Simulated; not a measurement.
# Li2CaGeO4: the cost of one run

Computed with an electronic-structure code (reference: DFT r2SCAN, plane waves, PAW, scalar-relativistic, collinear spin, unless a step's input says otherwise).

### Step 1. The structure to begin with

It takes space group I-42m (No. 121, tetragonal). The conventional cell has a = 5.164 Å, b = 5.164 Å, c = 6.624 Å, α = 90.00°, β = 90.00°, γ = 90.00°. O (site symmetry m) is surrounded by 1 Ge at 1.76 Å and 2 Li at 1.98 Å and 1 Ca at 2.41 Å. Around Ca (site symmetry -42m) lie 8 O at 2.41 to 2.74 Å. Ge (site symmetry -42m) has 4 O at 1.76 Å as nearest neighbours. Li (site symmetry -4) has 4 O at 1.98 Å as nearest neighbours.

Structure file:

```cif
data_structure
_symmetry_space_group_name_H-M 'P 1'
_symmetry_Int_Tables_number 1
_cell_length_a 4.9298
_cell_length_b 4.9298
_cell_length_c 4.9298
_cell_angle_alpha 116.833
_cell_angle_beta 116.833
_cell_angle_gamma 95.578
_cell_volume 88.32
loop_
_atom_site_label
_atom_site_type_symbol
_atom_site_fract_x
_atom_site_fract_y
_atom_site_fract_z
_atom_site_occupancy
O1 O 0.34800 0.34800 0.39800 1
O2 O 0.65200 0.05000 0.00000 1
O3 O 0.95000 0.95000 0.60200 1
O4 O 0.05000 0.65200 0.00000 1
Ca1 Ca 0.50000 0.50000 0.00000 1
Ge1 Ge 0.00000 0.00000 0.00000 1
Li1 Li 0.75000 0.25000 0.50000 1
Li2 Li 0.25000 0.75000 0.50000 1
```

### Step 2. Reference

input.yaml reads:

```yaml
crystal:
  lattice:
    - [-2.581934, 2.581934, 3.312168]
    - [2.581934, -2.581934, 3.312168]
    - [2.581934, 2.581934, -3.312168]
  atoms:
    - { symbol: O, position: [0.348, 0.348, 0.398] }
    - { symbol: O, position: [0.652, 0.05, 0.0] }
    - { symbol: O, position: [0.95, 0.95, 0.602] }
    - { symbol: O, position: [0.05, 0.652, 0.0] }
    - { symbol: Ca, position: [0.5, 0.5, 0.0] }
    - { symbol: Ge, position: [0.0, 0.0, 0.0] }
    - { symbol: Li, position: [0.75, 0.25, 0.5] }
    - { symbol: Li, position: [0.25, 0.75, 0.5] }
kpoints:
  mp_grid: { grid: [5, 5, 5], shift: [0, 0, 0] }
magnetization:
  spin_polarized: true
scf:
  occupations: { method: fermi_dirac, width: 0.0335 }
hamiltonian:
  pseudopotentials: { kind: paw }
  xc: r2scan
basis:
  ecutwfc: 500
total_charge: 1.0
output:
  forces: true
  stress: true
  eigenvalues: true
```

On the command line:

```bash
$ dft run input.yaml --threads 1 --pin off --max-ram 2560MiB --backend cpu --events-out ev --progress --plain --runs-dir out
```

**Question.** How long does this run take on 1 thread of an x86-64 CPU, shared host, and how much memory does it need?

About 18 s, with a peak of 0.64 GiB.
